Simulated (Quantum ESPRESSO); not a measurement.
# Ti2C (R-3m) in Quantum ESPRESSO: reference runs

Reference runs on Ti2C: the cell as given and a disturbed copy.

All numbers are computed with Quantum ESPRESSO 7.5; they aren't measurements. Logs are shortened: lines on timing, memory, paths and dates and some standing lists are left out, and cuts for length are marked.

### Step 1. The crystal as given

The structure is trigonal, space group R-3m (No. 166). The conventional cell has a = 3.081 Å, b = 3.081 Å, c = 14.441 Å, α = 90.00°, β = 90.00°, γ = 120.00°. Ti (site symmetry 3m) is surrounded by 3 C at 2.11 Å. Around C (site symmetry -3m) lie 6 Ti at 2.11 Å.

The cell comes from a database or a generator and needn't be the stable form of this composition.

### Step 2. Single point, PBE

Contents of pw.in:

```
&CONTROL
  calculation = 'scf'
  prefix = 'pwscf'
  outdir = './tmp'
  pseudo_dir = './pseudo'
  tprnfor = .true.
  tstress = .true.
  disk_io = 'nowf'
/
&SYSTEM
  ibrav = 0
  nat = 3
  ntyp = 2
  ecutwfc = 55
  ecutrho = 440
  nbnd = 21
  occupations = 'smearing'
  smearing = 'fd'
  degauss = 0.00367493
/
&ELECTRONS
  conv_thr = 6d-10
  electron_maxstep = 120
  mixing_beta = 0.5
/
ATOMIC_SPECIES
Ti    47.8670 ti_pbe_v1.4.uspp.F.UPF
C     12.0110 C.pbe-n-kjpaw_psl.1.0.0.UPF
CELL_PARAMETERS angstrom
   1.5406981810    0.8895225095    4.8137698526
  -1.5406981810    0.8895225095    4.8137698526
   0.0000000000   -1.7790450191    4.8137698526
ATOMIC_POSITIONS crystal
Ti     0.7545021700    0.7545021700    0.7545021700
Ti     0.2454978300    0.2454978300    0.2454978300
C      0.5000000000    0.5000000000    0.5000000000
K_POINTS automatic
10 10 10 0 0 0
```

Potentials or basis: SSSP 1.3 efficiency PBE.

Command:

```sh
> OMP_NUM_THREADS=1 pw.x -in pw.in > pw.out
```

pw.out:

```text
This program is part of the open-source Quantum ESPRESSO suite
     for quantum simulation of materials; please cite
         "P. Giannozzi et al., J. Phys.:Condens. Matter 21 395502 (2009);
         "P. Giannozzi et al., J. Phys.:Condens. Matter 29 465901 (2017);
         "P. Giannozzi et al., J. Chem. Phys. 152 154105 (2020);
     in publications or presentations arising from this work. More details at

     file C.pbe-n-kjpaw_psl.1.0.0.UPF: wavefunction(s)  2S 2P renormalized
     Message from routine setup:
     using ibrav=0 with symmetry is DISCOURAGED, use correct ibrav instead

     G-vector sticks info
     --------------------
     sticks:   dense  smooth     PW     G-vecs:    dense   smooth      PW
     Sum        1895     935    311                41725    14677    2809

     Using Slab Decomposition

     bravais-lattice index     =            0
     lattice parameter (alat)  =       9.6981  a.u.
     unit-cell volume          =     267.1208 (a.u.)^3
     number of atoms/cell      =            3
     number of atomic types    =            2
     number of electrons       =        28.00
     number of Kohn-Sham states=           21
     kinetic-energy cutoff     =      55.0000  Ry
     charge density cutoff     =     440.0000  Ry
     scf convergence threshold =      6.0E-10
     mixing beta               =       0.5000
     number of iterations used =            8  plain     mixing
     Exchange-correlation= SLA  PW   PBX  PBC
                           (   1   4   3   4   0   0   0)

     celldm(1)=   9.698067  celldm(2)=   0.000000  celldm(3)=   0.000000
     celldm(4)=   0.000000  celldm(5)=   0.000000  celldm(6)=   0.000000

     crystal axes: (cart. coord. in units of alat)
               a(1) = (   0.300214   0.173329   0.937992 )
               a(2) = (  -0.300214   0.173329   0.937992 )
               a(3) = (   0.000000  -0.346658   0.937992 )

     reciprocal axes: (cart. coord. in units 2 pi/alat)
               b(1) = (  1.665477  0.961564  0.355369 )
               b(2) = ( -1.665477  0.961564  0.355369 )
               b(3) = (  0.000000 -1.923128  0.355369 )

     PseudoPot. # 1 for Ti read from file:
     ti_pbe_v1.4.uspp.F.UPF
     Pseudo is Ultrasoft + core correction, Zval = 12.0
     Generated by new atomic code, or converted to UPF format
     Using radial grid of  851 points,  6 beta functions with:
                l(1) =   0
                l(2) =   0
                l(3) =   1
                l(4) =   1
                l(5) =   2
                l(6) =   2
     Q(r) pseudized with  6 coefficients,  rinner =    1.000   1.000   1.000
                                                       1.000   1.000

     PseudoPot. # 2 for C  read from file:
     C.pbe-n-kjpaw_psl.1.0.0.UPF
     Pseudo is Projector augmented-wave + core cor, Zval =  4.0
     Generated using "atomic" code by A. Dal Corso  v.5.1
     Shape of augmentation charge: PSQ
     Using radial grid of 1073 points,  4 beta functions with:
                l(1) =   0
                l(2) =   0
                l(3) =   1
                l(4) =   1
     Q(r) pseudized with 0 coefficients

     atomic species   valence    mass     pseudopotential
     Ti               12.00    47.86700     Ti( 1.00)
     C                 4.00    12.01100     C ( 1.00)

     12 Sym. Ops., with inversion, found

   Cartesian axes

     site n.     atom                  positions (alat units)
         1        Ti     tau(   1) = (   0.0000000  -0.0000000   2.1231505  )
         2        Ti     tau(   2) = (  -0.0000000  -0.0000000   0.6908248  )
         3        C      tau(   3) = (   0.0000000  -0.0000000   1.4069877  )

     number of k points=   116  Fermi-Dirac smearing, width (Ry)=  0.0037

     Number of k-points >= 100: set verbosity='high' to print them.

     Dense  grid:    41725 G-vectors     FFT dimensions: (  72,  72,  72)

     Smooth grid:    14677 G-vectors     FFT dimensions: (  45,  45,  45)

     Check: negative core charge=   -0.000005

     Initial potential from superposition of free atoms

     starting charge      25.9999, renormalised to      28.0000

     negative rho (up, down):  2.814E-03 0.000E+00
     Starting wfcs are   24 randomized atomic wfcs

     Self-consistent Calculation

     iteration #  1     ecut=    55.00 Ry     beta= 0.50
     Davidson diagonalization with overlap
     ethr =  1.00E-02,  avg # of iterations =  3.0

     negative rho (up, down):  3.495E-03 0.000E+00

     total energy              =    -256.45186741 Ry
     estimated scf accuracy    <       1.69185824 Ry

     iteration #  2     ecut=    55.00 Ry     beta= 0.50
     Davidson diagonalization with overlap
     ethr =  6.04E-03,  avg # of iterations =  3.6

     negative rho (up, down):  2.420E-03 0.000E+00

     total energy              =    -256.81071881 Ry
     estimated scf accuracy    <       1.38470081 Ry

     iteration #  3     ecut=    55.00 Ry     beta= 0.50
     Davidson diagonalization with overlap
     ethr =  4.95E-03,  avg # of iterations =  3.5

     negative rho (up, down):  2.090E-03 0.000E+00

     total energy              =    -257.08280912 Ry
     estimated scf accuracy    <       0.03262015 Ry

     iteration #  4     ecut=    55.00 Ry     beta= 0.50
     Davidson diagonalization with overlap
     ethr =  1.17E-04,  avg # of iterations =  2.8

     negative rho (up, down):  1.839E-03 0.000E+00

     total energy              =    -257.08737717 Ry
     estimated scf accuracy    <       0.00578710 Ry

     iteration #  5     ecut=    55.00 Ry     beta= 0.50
     Davidson diagonalization with overlap
     ethr =  2.07E-05,  avg # of iterations =  4.0

     negative rho (up, down):  1.712E-03 0.000E+00

     total energy              =    -257.08874935 Ry
     estimated scf accuracy    <       0.00102907 Ry

     iteration #  6     ecut=    55.00 Ry     beta= 0.50
     Davidson diagonalization with overlap
     ethr =  3.68E-06,  avg # of iterations =  4.2

     negative rho (up, down):  1.703E-03 0.000E+00

     total energy              =    -257.08899936 Ry
     estimated scf accuracy    <       0.00024928 Ry

     iteration #  7     ecut=    55.00 Ry     beta= 0.50
     Davidson diagonalization with overlap
     ethr =  8.90E-07,  avg # of iterations =  3.7

     negative rho (up, down):  1.692E-03 0.000E+00

     total energy              =    -257.08905021 Ry
     estimated scf accuracy    <       0.00000455 Ry

     iteration #  8     ecut=    55.00 Ry     beta= 0.50
     Davidson diagonalization with overlap
     ethr =  1.63E-08,  avg # of iterations =  2.5

     negative rho (up, down):  1.692E-03 0.000E+00

     total energy              =    -257.08905035 Ry
     estimated scf accuracy    <       0.00000210 Ry

     iteration #  9     ecut=    55.00 Ry     beta= 0.50
     Davidson diagonalization with overlap
     ethr =  7.49E-09,  avg # of iterations =  3.2

     negative rho (up, down):  1.693E-03 0.000E+00

     total energy              =    -257.08905068 Ry
     estimated scf accuracy    <       0.00000002 Ry

     iteration # 10     ecut=    55.00 Ry     beta= 0.50
     Davidson diagonalization with overlap
     ethr =  8.70E-11,  avg # of iterations =  3.8

     negative rho (up, down):  1.693E-03 0.000E+00

     total energy              =    -257.08905069 Ry
     estimated scf accuracy    <       0.00000001 Ry

     iteration # 11     ecut=    55.00 Ry     beta= 0.50
     Davidson diagonalization with overlap
     ethr =  4.32E-11,  avg # of iterations =  2.0

     negative rho (up, down):  1.693E-03 0.000E+00

     total energy              =    -257.08905069 Ry
     estimated scf accuracy    <          3.6E-09 Ry

     iteration # 12     ecut=    55.00 Ry     beta= 0.50
     Davidson diagonalization with overlap
     ethr =  1.30E-11,  avg # of iterations =  2.0

     negative rho (up, down):  1.693E-03 0.000E+00

     End of self-consistent calculation

     Number of k-points >= 100: set verbosity='high' to print the bands.

     the Fermi energy is    13.3251 ev

!    total energy              =    -257.08905069 Ry
     estimated scf accuracy    <          5.4E-10 Ry
     smearing contrib. (-TS)   =      -0.00128350 Ry
     internal energy E=F+TS    =    -257.08776720 Ry

     The total energy is F=E-TS. E is the sum of the following terms:
     one-electron contribution =     -83.07221271 Ry
     hartree contribution      =      52.73342386 Ry
     xc contribution           =     -40.74941695 Ry
     ewald contribution        =    -179.82476655 Ry
     one-center paw contrib.   =      -6.17479485 Ry

     convergence has been achieved in  12 iterations

     negative rho (up, down):  1.693E-03 0.000E+00

     Forces acting on atoms (cartesian axes, Ry/au):

     atom    1 type  1   force =     0.00000000    0.00000000   -0.00097886
     atom    2 type  1   force =    -0.00000000    0.00000000    0.00097886
     atom    3 type  2   force =    -0.00000000   -0.00000000    0.00000000

     Total force =     0.001384     Total SCF correction =     0.000035

     Computing stress (Cartesian axis) and pressure

     negative rho (up, down):  1.693E-03 0.000E+00
          total   stress  (Ry/bohr**3)                   (kbar)     P=        6.00
   0.00003317   0.00000000   0.00000000            4.88        0.00        0.00
   0.00000000   0.00003317   0.00000000            0.00        4.88        0.00
  -0.00000000   0.00000000   0.00005599           -0.00        0.00        8.24

=------------------------------------------------------------------------------=
   JOB DONE.
=------------------------------------------------------------------------------=
```

Run time: 3.3 min. Hardware: 1 thread of Arm Neoverse V1, shared host; peak memory 0.27 GiB.

Results:

```
Free energy            : -3497.8747 eV
Pressure               : 0.6 GPa
Largest force          : 0.025 eV/Å
Band gap on the k mesh : none (metal or under the smearing width)
```

Forces in eV/Å, atoms in the order of the input:
```
Ti   0.000  0.000 -0.025
Ti   0.000  0.000  0.025
C    0.000  0.000  0.000
```

### Step 3. Single point, PBE (atoms moved at random, drawn with an rms of 0.05 Å)

Edit pw.in of step 2 so:

```diff
@@ -33,5 +33,5 @@
 ATOMIC_POSITIONS crystal
-Ti     0.7545021700    0.7545021700    0.7545021700
-Ti     0.2454978300    0.2454978300    0.2454978300
-C      0.5000000000    0.5000000000    0.5000000000
+Ti     0.7505540000    0.7464080000    0.7676750000
+Ti     0.2610170000    0.2491110000    0.2280050000
+C      0.5074300000    0.5029880000    0.4957780000
 K_POINTS automatic
```

Potentials or basis: SSSP 1.3 efficiency PBE.

Command:

```sh
> OMP_NUM_THREADS=1 pw.x -in pw.in > pw.out
```

It took 15 min on 1 thread of Arm Neoverse V1, shared host; peak memory 0.5 GiB.

It converged, with:

* Free energy: -3497.8496 eV
* Pressure: 0.8 GPa
* Largest force: 0.585 eV/Å
* Band gap on the k mesh: none (metal or under the smearing width)

Forces in eV/Å, atoms in the order of the input:
```
Ti   0.028  0.577  0.093
Ti  -0.114 -0.442  0.162
C    0.087 -0.135 -0.255
```

Stress tensor (GPa, compression positive):
```
-0.78 -0.19 -0.53
-0.19  1.96 -3.64
-0.53 -3.64  1.09
```

Levels at points of the mesh, in eV from the Fermi level:
| k point | band 11 | band 12 | band 13 | band 14 | band 15 | band 16 | band 17 | band 18 |
| --- | --- | --- | --- | --- | --- | --- | --- | --- |
| (0.00, 0.00, 0.00) | -2.60 | -2.51 | -2.05 | 0.49 | 0.50 | 0.99 | 1.89 | 1.94 |
| (0.00, 0.00, -0.50) | -2.93 | -2.38 | -1.32 | -0.94 | 0.04 | 1.85 | 2.51 | 2.88 |
| (0.00, -0.50, -0.50) | -2.93 | -2.66 | -1.63 | -0.91 | 0.91 | 2.45 | 2.84 | 3.06 |
| (-0.50, -0.50, -0.50) | -2.46 | -2.35 | -0.89 | 0.12 | 0.82 | 0.91 | 1.62 | 1.89 |
| (-0.50, 0.00, 0.00) | -3.07 | -2.49 | -1.22 | -0.99 | 0.17 | 1.81 | 2.75 | 2.84 |
| (0.00, -0.50, 0.00) | -3.06 | -2.46 | -1.24 | -0.99 | 0.15 | 1.82 | 2.72 | 2.84 |
| (0.50, 0.00, 0.50) | -2.91 | -2.63 | -1.63 | -0.91 | 0.89 | 2.46 | 2.84 | 3.05 |
| (-0.50, -0.50, 0.00) | -2.78 | -2.54 | -1.66 | -0.86 | 0.79 | 2.50 | 2.84 | 3.01 |
